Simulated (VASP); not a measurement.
Wanted: the native input for a VASP 6.6.1 run.

| Property | Result |
| --- | --- |
| Task | single point |
| Functional | PBE |
| Potentials or basis | VASP PAW PBE potentials, release 64 (Ti_sv, O) |
| Cutoff | 520 eV |
| k mesh | 6 × 6 × 9 |
| Occupations | fermi-dirac, width 0.05 eV |
| Spin | no spin polarisation |
| Further INCAR settings | ALGO = Normal; EDIFF = 1e-07; NBANDS = 36 |

The structure of TiO lies in POSCAR:

```
TiO
1.0
    4.9890877720      0.0000000000      0.0000000000
   -2.4945438860      4.3206767523      0.0000000000
    0.0000000000      0.0000000000      2.8733134400
Ti O
3 3
Direct
    0.0000000000      0.0000000000      0.0000000000
    0.3333333333      0.6666666667      0.5000000000
    0.6666666667      0.3333333333      0.5000000000
    0.0000000000      0.3944407600      0.0000000000
    0.3944407600      0.0000000000      0.0000000000
    0.6055592400      0.6055592400      0.0000000000
```

The cell comes from a database or a generator and needn't be the stable form of this composition.

The input as run:

INCAR

```
ALGO     = Normal         # electronic algorithm
EDIFF    = 1E-7           # SCF threshold, eV
ENCUT    = 520            # plane-wave cutoff, eV
GGA      = PE             # functional
ISIF     = 2              # what is computed and relaxed
ISMEAR   = -1             # smearing method
LASPH    = T              # aspherical terms in the spheres
LCHARG   = F              # write CHGCAR
LREAL    = F              # projectors in reciprocal space
LWAVE    = F              # write WAVECAR
NBANDS   = 36             # bands
NELM     = 80             # most SCF steps
PREC     = Accurate       # precision mode
SIGMA    = 0.05           # smearing width, eV
```

KPOINTS

```
k-points
0
Gamma
  6 6 9
```

Potentials or basis: VASP PAW PBE potentials, release 64 (Ti_sv, O).

Launch:

```sh
$ cat potpaw_PBE.64/Ti_sv/POTCAR potpaw_PBE.64/O/POTCAR > POTCAR
$ mpirun -np 1 vasp_std > vasp.out
```

Results of the run:

| Quantity | Value |
| --- | --- |
| Pressure | 3.2 GPa |
| Band gap on the k mesh | none (metal or under the smearing width) |

Caveat: semilocal functionals often make such compounds metallic where correlation or magnetic order opens a gap, which also shifts bond lengths.

Wall time 84 s on 1 thread of Intel(R) Xeon(R) Platinum 8488C (Sapphire Rapids), with other jobs on the host, peak memory 0.21 GiB.
